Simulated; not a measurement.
NiS2 (Vaesite): the effect of fixed moment

NiS2 (Vaesite):

```
CELL_PARAMETERS angstrom
5.68730 0.00000 0.00000
0.00000 5.68730 0.00000
0.00000 0.00000 5.68730
ATOMIC_POSITIONS crystal
Ni 0.00000 0.50000 0.50000
Ni 0.50000 0.50000 0.00000
Ni 0.50000 0.00000 0.50000
Ni 0.00000 0.00000 0.00000
S 0.39550 0.10450 0.89550
S 0.10450 0.89550 0.39550
S 0.89550 0.39550 0.10450
S 0.60450 0.60450 0.60450
S 0.60450 0.89550 0.10450
S 0.89550 0.10450 0.60450
S 0.10450 0.60450 0.89550
S 0.39550 0.39550 0.39550
```

Alike in all runs:

- Program: an electronic-structure code
- Task: single point
- Functional: PBEsol
- Potentials or basis: built-in PAW
- Cutoff: 420 eV (not typed: the program's choice for these potentials)
- k mesh: 4 × 4 × 4
- Occupations: fermi-dirac, width 0.05 eV

```csv
fixed moment,spin,starting moments,energy over the lowest run (meV/atom),pressure (GPa),largest force (eV/Å)
0,"collinear spin, program default start",-,1.1,-8.1,0.45
1,"collinear spin, ferromagnetic start","[0.25, 0.25, 0.25, 0.25, 0.0, 0.0, 0.0, 0.0, 0.0, 0.0, 0.0, 0.0] μB",0.2,-8.1,0.43
2,"collinear spin, ferromagnetic start","[0.5, 0.5, 0.5, 0.5, 0.0, 0.0, 0.0, 0.0, 0.0, 0.0, 0.0, 0.0] μB",0.0,-7.9,0.40
3,"collinear spin, ferromagnetic start","[0.75, 0.75, 0.75, 0.75, 0.0, 0.0, 0.0, 0.0, 0.0, 0.0, 0.0, 0.0] μB",4.8,-7.5,0.43
4,"collinear spin, ferromagnetic start","[1.0, 1.0, 1.0, 1.0, 0.0, 0.0, 0.0, 0.0, 0.0, 0.0, 0.0, 0.0] μB",14.7,-7.1,0.45
5,"collinear spin, ferromagnetic start","[1.25, 1.25, 1.25, 1.25, 0.0, 0.0, 0.0, 0.0, 0.0, 0.0, 0.0, 0.0] μB",?,?,?
6,"collinear spin, ferromagnetic start","[1.5, 1.5, 1.5, 1.5, 0.0, 0.0, 0.0, 0.0, 0.0, 0.0, 0.0, 0.0] μB",46.2,-5.9,0.55
8,"collinear spin, ferromagnetic start","[2.0, 2.0, 2.0, 2.0, 0.0, 0.0, 0.0, 0.0, 0.0, 0.0, 0.0, 0.0] μB",102.8,-4.4,0.65
```

Q: What does the run with fixed moment 5 give?

A: Energy over the lowest run 29.8 meV/atom; pressure -6.5 GPa; largest force 0.50 eV/Å.

Worked out: A parabola through the other rows of the energy over the lowest run, of slope 17.1 meV/atom per unit of fixed moment there, gives 29.2 meV/atom, against the run's 29.8. A parabola through the other rows of the pressure, of slope 0.578 GPa per unit of fixed moment there, gives -6.6 GPa, against the run's -6.5. A parabola through the other rows of the largest force, of slope 0.0397 eV/Å per unit of fixed moment there, gives 0.48 eV/Å, against the run's 0.50.

Caveats: the total moment is fixed, so each spin has its own Fermi level; the PAW data sets come from PBE, with cores solved anew for the run's functional, which leaves a small shift of forces and pressure; the thresholds are loose for stress.

Timing: 8 timed runs behind this (PBEsol single point; inputs of 12 atoms) took 4.3 to 8.2 s of wall time each (median 7.5 s), on 4 threads of Arm Neoverse V1. Launch command: `dft run input.yaml --threads 4 --pin off --max-ram 11264MiB --backend cpu --events-out ev --progress --plain --runs-dir out`. The hosts were shared, so the times are rough. The program was a development build.
